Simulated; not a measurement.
The calculation used DFT PBE, scalar-relativistic, plane waves, PAW. All cells share a 420 eV cutoff and Γ-centred k meshes spaced at most about 0.3 Å⁻¹ (about 0.25 or finer for metals, 2π included). No spin polarisation.

Temperature and zero-point effects are left out.

Compare these two cells of GaMo₃, each relaxed at this level.

A.

```xyz
8
Lattice="4.9646 0.0000 0.0000 0.0000 4.9646 0.0000 0.0000 0.0000 4.9646" Properties=species:S:1:pos:R:3 pbc="T T T"
Ga    0.0000    0.0000    0.0000
Ga    2.4823    2.4823    2.4823
Mo    1.2411    0.0000    2.4823
Mo    3.7234    0.0000    2.4823
Mo    0.0000    2.4823    1.2411
Mo    0.0000    2.4823    3.7234
Mo    2.4823    3.7234    0.0000
Mo    2.4823    1.2411    0.0000
```

B.

```xyz
8
Lattice="5.5887 0.0000 0.0000 -2.7944 4.8400 0.0000 0.0000 0.0000 4.6081" Properties=species:S:1:pos:R:3 pbc="T T T"
Ga    0.0000    3.2266    1.1520
Ga    2.7944    1.6133    3.4561
Mo    2.7944    3.2987    1.1520
Mo   -1.4596    4.0693    3.4561
Mo    1.3348    0.7706    1.1520
Mo    0.0000    1.5412    3.4561
Mo    4.2540    0.7706    1.1520
Mo    1.4596    4.0693    3.4561
```

**Question.** Which would you expect to be lower, and how large is the difference?

**Answer.** A is lower, by 171 meV/atom. A has the A15 type, space group Pm-3n (No. 223), 15.3 Å³/atom and no gap on its mesh; B has the Ni3Sn (D0_19) type, space group P6_3/mmc (No. 194), 15.6 Å³/atom and no gap. Counting all near atoms (those within 1.25 times the shortest distance at each site; a plus sign parts nearer from farther groups), A has Ga 12, Mo 2+12 and B has Ga 12, Mo 12. In A, around Ga lie 12 Mo at 2.78 Å; around Mo lie 2 Mo at 2.48 Å, 4 Ga at 2.78 Å and 8 Mo at 3.04 Å. In B, Ga has 12 Mo at 2.80–2.85 Å; Mo has 8 Mo at 2.67–2.92 Å and 4 Ga at 2.80–2.85 Å. Origin: A, reached from a measured cell (COD), among other starts; B, invented. Shaken at random and relaxed again, A came back.

Cells without such a test can be saddle points.
